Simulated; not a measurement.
# ZrCl: what symmetry allows forces and stress to be

```
Zr Cl
1.0
     1.72050    0.99333    8.83415
    -1.72050    0.99333    8.83415
     0.00000   -1.98666    8.83415
Zr Cl
2 2
Direct
  0.12584 0.12584 0.12584
  0.87555 0.87555 0.87555
  0.36833 0.36833 0.36833
  0.63028 0.63028 0.63028
```

Method: DFT PBEsol, scalar-relativistic, plane waves, PAW.

Settings: cutoff 420 eV, Γ-centred mesh 15×15×15 on the computed 4-atom cell, Gaussian smearing of 0.10 eV; no spin polarisation.

This distorted cell has space group R3m, with 6 operations.

Without a calculation: in which directions can each atom feel a force?

A force must be left unchanged by every operation that keeps its atom in place, so it lies in the space that those operations leave fixed. Atoms that the group maps onto each other feel forces of one size.
```csv
atom,site symmetry,operations at the site,equivalent to atom,allowed force (Cartesian)
Zr1,3m,6,1,"along (0.00, 0.00, 1.00)"
Zr2,3m,6,2,"along (0.00, 0.00, 1.00)"
Cl3,3m,6,3,"along (0.00, 0.00, 1.00)"
Cl4,3m,6,4,"along (0.00, 0.00, 1.00)"
```

That leaves 4 independent force components of 12, tied by 1 condition that the forces sum to zero, so 3 remain. A relaxation in this cell that keeps the symmetry moves the atoms in these directions alone.

And the stress tensor?

It must be invariant under the point group, which leaves 2 independent components: yz, xz, xy vanish; xx = yy.

Do the computed values obey this?

Yes. Forces (eV/Å):
```
Zr1  0.000  0.000 -3.734
Zr2  0.000  0.000  3.718
Cl3  0.000  0.000  4.382
Cl4  0.000  0.000 -4.365
```

Stress (GPa, compression positive, xx yy zz yz xz xy): -2.82 -2.82 -11.52 0.00 0.00 0.00. The program imposes the same operations on density, forces and stress, so this confirms the analysis and is no independent test of the calculation.

The PBEsol single point behind this (4 atoms in its input) took 57 s of wall time on one thread (processor not recorded). The program was a development build.
